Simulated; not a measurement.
# MnAu (Pm-3m): a series of runs

One crystal, MnAu, is run at these levels: PBEsol; tasks: single point.

All numbers are computed with an electronic-structure code; they aren't measurements. Logs are shortened: lines on timing, memory, paths and dates and some standing lists are left out, and cuts for length are marked.

## Step 1: Starting point

The structure is cubic, space group Pm-3m (No. 221). Conventional cell: a = 3.208 Å, b = 3.208 Å, c = 3.208 Å, α = 90.00°, β = 90.00°, γ = 90.00°. Au (site symmetry m-3m) is surrounded by 8 Mn at 2.78 Å. Mn (site symmetry m-3m) is surrounded by 8 Au at 2.78 Å.

The cell comes from a database or a generator and needn't be the stable form of this composition.

## Step 2: Single point, PBEsol, collinear spin, ferromagnetic start

Contents of input.yaml:

```yaml
crystal:
  lattice:
    - [3.20775807, 0.0, 0.0]
    - [0.0, 3.20775807, 0.0]
    - [0.0, 0.0, 3.20775807]
  atoms:
    - { symbol: Au, position: [0.0, 0.0, 0.0] }
    - { symbol: Mn, position: [0.5, 0.5, 0.5], spin: 4.0 }
hamiltonian:
  xc: pbesol
  pseudopotentials: { kind: paw }
magnetization:
  spin_polarized: true
  initial_magnetization: 4.0
  spin_locking: { lock_magnetization: hard }
kpoints:
  mp_grid: { grid: [7, 7, 7] }
scf:
  occupations: { method: fermi_dirac, width: 0.05 }
  lower_state_search: "off"
output:
  forces: true
  stress: true
  eigenvalues: true
```

Potentials or basis: built-in PAW.

The run is started by

```console
$ dft run input.yaml --threads 2 --pin off --max-ram 5632MiB --backend cpu --events-out ev --progress --plain --runs-dir out
```

Output:

```text
Warning: output.stress: scf.convergence.dr2_threshold = 1e-7 eV (the SCF's general default) is looser than the 2e-10 eV advised for a printed stress (1e-10 eV for each atom of the cell: 2). What an SCF threshold leaves in a stress goes as its square root, and in the free energy as the threshold itself, and one threshold admits the most on a small cell: of the crystals measured, under no hybrid functional and no lock of the moments, on runs that ended without the residual-converged pass, on stresses that held no estimate of that error, the worst erred by over 100 MPa in a component at 1e-7 eV an atom and by under 5 at 1e-10. Set scf.convergence.dr2_threshold to 2e-10 eV or tighter. The threshold is an SCF's pass mark: one that does not reach it within its budget of iterations ends unconverged, or closes short of it on a stop that the run arms, and scf.convergence.dr2_threshold's page says what that costs each kind of run
Warning: RAYON_NUM_THREADS=2 ignored (pool sized by the plan → 2); use --threads N
Engine: dft, x86_64-unknown-linux-gnu
Pseudopotentials: kind: paw
Pseudopotential: Au, paw, valence charge 19, recommended cutoff 420 eV (normal), Au.paw
Pseudopotential: Mn, paw, valence charge 15, recommended cutoff 420 eV (normal), Mn.paw
Functional definition: PBEsol
  exchange = pbesol_x
  correlation = pbesol_c
Crystal: 2 atoms, lattice volume = 33.007 Å³
Basis set: ecut = 420 eV, 619 PW (Γ), exchange–correlation on 48×48×48 points (8 copies of the dense FFT grid, shifted against one another)
Bands: 23, of which v1, the nominal top of the filled ones, is band 17 counted from 1 (16 counted from 0)
Symmetry: 48 space group operations
Space group: Pm-3m (ITA 221), of the structure as read, at distance tolerance 3.2e-5 Å
Magnetic group: BNS 221.92 (UNI 1594), of the structure as read, at distance tolerance 3.2e-5 Å
k-points: 20 of 343
Non-local potential: Au, projectors of the file, l = 0: 3, l = 1: 2, l = 2: 2, l = 3: 1
Non-local potential: Mn, projectors of the file, l = 0: 3, l = 1: 2, l = 2: 3, l = 3: 1
PAW form: soft (Blöchl's): semilocal exchange-correlation on the pseudo side does not see the compensation charge
PAW frozen core: Au, regenerated for the run's functional, and the local potential with it (the file was generated under x = pbe(κ = 0.804, μ = 0.2195149727645171), c = pbe(β = 0.06672455060314922))
PAW frozen core: Mn, regenerated for the run's functional, and the local potential with it (the file was generated under x = pbe(κ = 0.804, μ = 0.2195149727645171), c = pbe(β = 0.06672455060314922))
PAW one-centre angular grid: Au, 590 points (default); XC on 64 Gauss nodes
PAW one-centre angular grid: Mn, 590 points (default); XC on 64 Gauss nodes
Initial density: superposition of atomic densities (chi_scale 0.1, normalization cell, long waves kept (reshape's long-wave potential 0.00 eV rms))
Starting moments: Σ|m| = 4 μB on 1 of 2 sites
Initial wavefunctions: pseudopotential atomic-orbital guess
Functional: x = pbesol(κ = 0.804, μ = 0.12345679012345678), c = pbesol(β = 0.046)
SCF iter   1: F=—  HF=-16893.311741 eV  |F-HF|=—  |Δ(HF+E_count)|=         —  Δρ=5.63e-1 (↑1.63e-1 ↓5.63e-1)  dr2=2.42e2  dr2_m=1.24e1  M=4.000 μB ∫|m|=4.000 μB  β_m=0.30  ethr=3.10e-3  ⟨swp⟩=4.6  Hψ=3379  notcnv=0
preconditioner: auto → none  [metal: Δε(μ)=0.077 eV  Ē_g=7.337 eV  σ=0.050 eV  W_gap=0.32  n_scr=6 (ndim 8)  ℏωp=27.4 eV  f_vac=0.000  D(μ)=2.28/eV (n_scr^D=26)  sad-step TF]
SCF iter   2: F=—  HF=-16877.847109 eV  |F-HF|=—  |Δ(HF+E_count)|=    1.55e1  Δρ=1.33e-1 (↑1.29e-1 ↓1.33e-1)  dr2=1.43e1  dr2_m=2.84e-1  M=4.000 μB ∫|m|=4.003 μB  β_m=0.27  ethr=3.10e-3  ⟨swp⟩=4.0  Hψ=2595  notcnv=0  defer=26
SCF iter   3: F=—  HF=-16875.519792 eV  |F-HF|=—  |Δ(HF+E_count)|=    2.33e0  Δρ=8.55e-2 (↑3.58e-2 ↓8.55e-2)  dr2=2.80e0  dr2_m=4.04e-1  M=4.000 μB ∫|m|=4.018 μB  β_m=0.32  ethr=3.10e-3  ⟨swp⟩=3.3  Hψ=2187  notcnv=0  defer=31
SCF iter   4: F=—  HF=-16875.466660 eV  |F-HF|=—  |Δ(HF+E_count)|=   5.31e-2  Δρ=5.44e-2 (↑1.41e-2 ↓5.44e-2)  dr2=8.43e-1  dr2_m=2.91e-1  M=4.000 μB ∫|m|=4.046 μB  β_m=0.44  ethr=3.10e-3  ⟨swp⟩=2.3  Hψ=1754  notcnv=0  defer=26
SCF iter   5: F=—  HF=-16875.629163 eV  |F-HF|=—  |Δ(HF+E_count)|=   1.63e-1  Δρ=2.64e-2 (↑4.21e-3 ↓2.64e-2)  dr2=2.78e-1  dr2_m=6.76e-2  M=4.000 μB ∫|m|=4.103 μB  β_m=0.70  ethr=2.48e-3  ⟨swp⟩=2.3  Hψ=1338  notcnv=0  defer=26
SCF iter   6: F=—  HF=-16875.618070 eV  |F-HF|=—  |Δ(HF+E_count)|=   1.11e-2  Δρ=7.09e-3 (↑7.09e-3 ↓3.03e-3)  dr2=9.70e-3  dr2_m=5.96e-3  M=4.000 μB ∫|m|=4.149 μB  β_m=0.82  ethr=8.16e-4  ⟨swp⟩=2.0  Hψ=1292  notcnv=0  defer=26
SCF iter   7: F=—  HF=-16875.617227 eV  |F-HF|=—  |Δ(HF+E_count)|=   8.43e-4  Δρ=2.02e-3 (↑2.02e-3 ↓8.21e-4)  dr2=3.98e-4  dr2_m=6.02e-4  M=4.000 μB ∫|m|=4.154 μB  β_m=0.91  ethr=2.85e-5  ⟨swp⟩=2.2  Hψ=1601  notcnv=0  defer=24
SCF iter   8: F=—  HF=-16875.617431 eV  |F-HF|=—  |Δ(HF+E_count)|=   2.05e-4  Δρ=2.88e-3 (↑6.47e-4 ↓2.88e-3)  dr2=2.20e-3  dr2_m=9.13e-4  M=4.000 μB ∫|m|=4.163 μB  β_m=0.91  ethr=1.17e-6  ⟨swp⟩=2.1  Hψ=1306  notcnv=0  defer=23
SCF iter   9: F=—  HF=-16875.617382 eV  |F-HF|=—  |Δ(HF+E_count)|=   4.95e-5  Δρ=2.98e-4 (↑5.57e-5 ↓2.98e-4)  dr2=5.81e-5  dr2_m=4.61e-6  M=4.000 μB ∫|m|=4.158 μB  β_m=0.88  ethr=1.17e-6  ⟨swp⟩=2.4  Hψ=1445  notcnv=0  defer=23
SCF iter  10: F=—  HF=-16875.617369 eV  |F-HF|=—  |Δ(HF+E_count)|=   1.33e-5  Δρ=1.49e-5 (↑1.14e-5 ↓1.49e-5)  dr2=1.02e-7  dr2_m=3.65e-8  M=4.000 μB ∫|m|=4.158 μB  β_m=0.89  ethr=2.94e-10  ⟨swp⟩=7.2  Hψ=5082  notcnv=0
iter 11 met the thresholds in force, and the SCF goes on: an eigenvalue changes by 1.07 meV, over its tolerance of 0.50 meV (output.eigenvalues, Limitations)
SCF iter  11: F=-16875.617369 eV  HF=-16875.617369 eV  |F-HF|=4.72e-8  |Δ(HF+E_count)|=   3.11e-8  Δρ=6.47e-6 (↑5.63e-6 ↓6.47e-6)  dr2=5.11e-8  dr2_m=1.29e-9  M=4.000 μB ∫|m|=4.158 μB  β_m=0.84  ethr=2.94e-10  ⟨swp⟩=4.7  Hψ=3172  notcnv=0
SCF iter  12: F=-16875.617369 eV  HF=-16875.617369 eV  |F-HF|=1.12e-9  |Δ(HF+E_count)|=   6.90e-9  Δρ=1.13e-6 (↑9.21e-7 ↓1.13e-6)  dr2=1.26e-9  dr2_m=8.45e-11  M=4.000 μB ∫|m|=4.158 μB  ethr=1.50e-10  ⟨swp⟩=2.0  Hψ=2575  notcnv=0
SCF 1 converged in 12 iterations: F = -16875.617369 eV  dr2 = 1.26e-9
SCF converged after 12 iterations
Stability checked in part: among states of this total moment the steps that led to this state did not find it unstable. No probe was made; neither looks for a lower state of another moment (fixed_total_moment; see scf.lower_state_search)
an eigenvalue changed by more than its tolerance at an iteration that met the thresholds in force, so the SCF went on 1 time: the last check found none over its tolerance
Magnetization: 4.0000 μB (19.0000 up, 15.0000 down)
Absolute magnetization: 4.1589 μB (∫|ρ↑−ρ↓|, with the PAW one-centre terms)
Spin contamination: 0.1240 ħ² per cell (⟨S²⟩ above its minimum at these occupations)
Per-site moments (μB) at R_I (Å): [(0.07998404457872778, 1.1459249908484985), (3.8380854298030416, 1.1459249908484985)]
Free energy (F): -16875.617369 eV
Harris-Foulkes:  -16875.617369 eV  (|F-HF|=1.12e-9)
Internal energy: -16875.599630 eV  (E = F + TS)
E sigma→0 (E₀):  -16875.608499 eV
Entropy (-TS):   -0.017739 eV (-8.869 meV/atom)
Fermi energy:    17.260687 (↑ 17.109549, ↓ 17.411825) eV
--- Per-component energies (eV) ---
  E_band       = -486.111560
  E_kinetic    = 903.681789
  E_local      = -3709.496301  (includes V_loc(G=0)·N_el)
  E_nonlocal   = 325.697852
  E_hartree    = 1538.872178
  E_xc         = -337.613990
  E_vxc        = -417.233309  (∫ρ·V_xc dr)
  E_paw        = -10839.414332  (= ΣΔE_a)
  E_vpaw       = -666.506807  (= ΣTr[D̂ρ^β])
  E_aug_tail   = 0.001419  (compensation charges beyond the density's cutoff)
  E_ewald      = -4757.807373
  E_core_change = 0.479129  (= ΣΔE_core)
  E_smearing   = -0.017739  (= −TS)
  E_closure    = 0.000000  (closes the sum)
  Σ components = -16875.617369   (vs F -16875.617369, Δ=0.00e0)
--- Forces (eV/Å), atoms counted from 1 ---
  atom   1  Au    -0.00000000     0.00000000    -0.00000000
  atom   2  Mn     0.00000000    -0.00000000    -0.00000000
  max |Σ_I F_I| component: 3.54e-29 eV/Å
--- Stress (GPa, compression-positive) ---
       -6.970762      -0.000000       0.000000
        0.000000      -6.970762       0.000000
        0.000000       0.000000      -6.970762
  P = ⅓ Tr σ = -6.9708 GPa (-69.708 kbar)
--- Band table (eV; the first three rows and the last of 40) ---
  k-point 0 ↑: bands = ["-88.7977", "-63.8275", "-40.1605", "-40.1605", "-40.1605", "-32.6812", "-32.6812", "-32.6812", "7.9616", "10.9843", "10.9843", "12.9299", "12.9299", "12.9299", "14.9216", "14.9216", "15.8115", "15.8115", "15.8115", "23.3896", "23.3896", "23.3896", "28.7222"]
  k-point 1 ↑: bands = ["-88.7976", "-63.8272", "-40.1663", "-40.1600", "-40.1600", "-32.6861", "-32.6810", "-32.6810", "8.3125", "11.1071", "11.1725", "12.8807", "12.8807", "13.0156", "14.7709", "14.9791", "15.5349", "15.5349", "15.7059", "21.4568", "24.1211", "24.1211", "29.3514"]
  k-point 2 ↑: bands = ["-88.7973", "-63.8266", "-40.1791", "-40.1588", "-40.1588", "-32.6971", "-32.6808", "-32.6808", "9.2633", "11.4295", "11.6461", "12.7704", "12.7704", "13.2372", "14.3843", "15.0153", "15.0153", "15.0987", "15.4397", "18.5099", "25.9760", "25.9760", "29.4291"]
  k-point 19 ↓: bands = ["-88.7173", "-59.7157", "-40.0930", "-40.0929", "-40.0929", "-28.6682", "-28.6682", "-28.6679", "11.5694", "11.6714", "11.6714", "14.0108", "14.0108", "15.3956", "16.3384", "16.3384", "19.3308", "19.3308", "20.7523", "22.4582", "23.5250", "23.5250", "24.6213"]
```

It took 1.9 s on 2 threads of Intel Xeon Platinum 8375C at 2.90GHz (Ice Lake), shared host; peak memory 0.36 GiB.

Results:

| Item | Value |
| --- | --- |
| Free energy | -16875.6174 eV |
| Pressure | -7.0 GPa |
| Net moment | 4.00 μB per cell |
| Absolute moment | 4.16 μB per cell |
| Site moments | Au +0.08; Mn +3.84 μB |

Caveat: the total moment is fixed, so each spin has its own Fermi level; the PAW data sets come from PBE, with cores solved anew for the run's functional, which leaves a small shift of forces and pressure; the thresholds are loose for stress.

## Step 3: Single point, PBEsol, collinear spin, ferromagnetic start

Edit input.yaml of step 2 so:

```diff
@@ -7,3 +7,3 @@
     - { symbol: Au, position: [0.0, 0.0, 0.0] }
-    - { symbol: Mn, position: [0.5, 0.5, 0.5], spin: 4.0 }
+    - { symbol: Mn, position: [0.5, 0.5, 0.5], spin: 5.0 }
 hamiltonian:
@@ -13,3 +13,3 @@
   spin_polarized: true
-  initial_magnetization: 4.0
+  initial_magnetization: 5.0
   spin_locking: { lock_magnetization: hard }
```

Potentials or basis: built-in PAW.

The run is started by

```console
$ dft run input.yaml --threads 2 --pin off --max-ram 5632MiB --backend cpu --events-out ev --progress --plain --runs-dir out
```

It took 1.6 s on 2 threads of Intel Xeon Platinum 8375C at 2.90GHz (Ice Lake), shared host; peak memory 0.36 GiB.

Results (log left out):

```
Free energy     : -16875.2486 eV
Pressure        : 1.6 GPa
Net moment      : 5.00 μB per cell
Absolute moment : 5.00 μB per cell
Site moments    : Au +0.30; Mn +4.32 μB
```

Caveat: the total moment is fixed, so each spin has its own Fermi level; the PAW data sets come from PBE, with cores solved anew for the run's functional, which leaves a small shift of forces and pressure; the thresholds are loose for stress.

## Step 4: Single point, PBEsol, collinear spin, ferromagnetic start

Edit input.yaml of step 3 so:

```diff
@@ -7,3 +7,3 @@
     - { symbol: Au, position: [0.0, 0.0, 0.0] }
-    - { symbol: Mn, position: [0.5, 0.5, 0.5], spin: 5.0 }
+    - { symbol: Mn, position: [0.5, 0.5, 0.5], spin: 6.0 }
 hamiltonian:
@@ -13,3 +13,3 @@
   spin_polarized: true
-  initial_magnetization: 5.0
+  initial_magnetization: 6.0
   spin_locking: { lock_magnetization: hard }
```

The run is started by

```console
$ dft run input.yaml --threads 2 --pin off --max-ram 5632MiB --backend cpu --events-out ev --progress --plain --runs-dir out
```

Run time: 1.7 s. Hardware: 2 threads of Intel Xeon Platinum 8375C at 2.90GHz (Ice Lake), shared host; peak memory 0.36 GiB.

The run converged. Its results:

- Free energy: -16873.6690 eV
- Pressure: 13.1 GPa
- Net moment: 6.00 μB per cell
- Absolute moment: 6.00 μB per cell
- Site moments: Au +0.61; Mn +4.65 μB

Caveat: the total moment is fixed, so each spin has its own Fermi level; the PAW data sets come from PBE, with cores solved anew for the run's functional, which leaves a small shift of forces and pressure; the thresholds are loose for stress. The run has no spin-orbit coupling, so splittings on Au are missing.

## Step 5: Single point, PBEsol, collinear spin, ferromagnetic start

Edit input.yaml of step 4 so:

```diff
@@ -7,3 +7,3 @@
     - { symbol: Au, position: [0.0, 0.0, 0.0] }
-    - { symbol: Mn, position: [0.5, 0.5, 0.5], spin: 6.0 }
+    - { symbol: Mn, position: [0.5, 0.5, 0.5], spin: 8.0 }
 hamiltonian:
@@ -13,3 +13,3 @@
   spin_polarized: true
-  initial_magnetization: 6.0
+  initial_magnetization: 8.0
   spin_locking: { lock_magnetization: hard }
```

The run is started by

```console
$ dft run input.yaml --threads 2 --pin off --max-ram 5632MiB --backend cpu --events-out ev --progress --plain --runs-dir out
```

Wall time 1.6 s (2 threads of Intel Xeon Platinum 8375C at 2.90GHz (Ice Lake), shared host); peak memory 0.35 GiB.

It converged, with:

```yaml
Free_energy: -16866.3196 eV
Pressure: 51.6 GPa
Net_moment: 8.00 μB per cell
Absolute_moment: 8.00 μB per cell
Site_moments: Au +1.46; Mn +5.11 μB
```

Caveat: the pressure on the cell as given is tens of GPa; the total moment is fixed, so each spin has its own Fermi level; the PAW data sets come from PBE, with cores solved anew for the run's functional, which leaves a small shift of forces and pressure; the thresholds are loose for stress.

## Step 6: Summary

| fixed moment (μB) | pressure (GPa) | moment (μB) |
| --- | --- | --- |
| 4.0 | -7.0 | 4.00 |
| 5.0 | 1.6 | 5.00 |
| 6.0 | 13.1 | 6.00 |
| 8.0 | 51.6 | 8.00 |

Alike in all rows: task single point; level PBEsol; potentials or basis built-in PAW; spin collinear, ferromagnetic start; cell as given; k mesh 7 × 7 × 7; cutoff (eV) 420; smearing fermi-dirac 0.05 eV.

Caveats: the total moment is fixed, so each spin has its own Fermi level; the PAW data sets come from PBE, with cores solved anew for the run's functional, which leaves a small shift of forces and pressure; the thresholds are loose for stress; the pressure on the cell as given is tens of GPa (some runs).

Total energies depend on the potentials used, so only differences within one code and one set of settings carry meaning.
